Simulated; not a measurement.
**YGa2**

```
CELL_PARAMETERS angstrom
4.21100 0.00000 0.00000
-2.10550 3.64683 0.00000
0.00000 0.00000 4.11200
ATOMIC_POSITIONS crystal
Y 0.00000 0.00000 0.00000
Ga 0.33333 0.66667 0.50000
Ga 0.66667 0.33333 0.50000
```

Atom numbers follow the list: Y1, Ga2, Ga3.

The cell is COD entry 1523309, as deposited and not checked against the literature; nothing was relaxed.

Spin polarisation is left out, and whether a magnetic state lies lower isn't shown here.

All numbers are computed: DFT, PBE, all-electron LAPW, scalar-relativistic; DFT, PBE, PAW with the program's default frozen-core files, scalar-relativistic.

For LAPW: a Γ-centred 11×11×10 k mesh, Fermi–Dirac smearing of 0.03 eV, basis error target 1 meV/atom, no spin polarisation. PAW takes a cutoff of 420 eV at this cell. The runs share mesh, smearing and spin set-up. Values come from LAPW unless marked.

```
Band gap                                          : none: with an odd electron count and no spin polarisation the bands can't all be full, a metal in this set-up (spin order or a larger cell could open a gap)
Pressure at this cell                             : 0.32 GPa
Density of states at the Fermi level (0.2 eV bin) : 1.27 states/eV per cell
Volume per atom                                   : 21.05 Å³
```

(1) Give the computed value. Bader charges (from the PAW run).

(2) Predict this quantity. Löwdin charges (with 0.03 e of the cell spilling out of the atomic basis, so their sizes and signs hang on that basis).

Answers

(1) Y1 +1.53, Ga2 -0.76 e.

(2) Y1 0.73, Ga2 -0.35 e.

Run times: of two timed runs behind this (inputs of 3 atoms), the shorter took 23 s of wall time and the longer 68 s, on one thread of Intel Xeon Platinum 8488C (Sapphire Rapids). Launch command: `dft run input.yaml --threads 1 --pin off --max-ram 4096MiB --backend cpu --events-out ev --progress --plain --runs-dir out`. The hosts were shared, and the program was a development build.
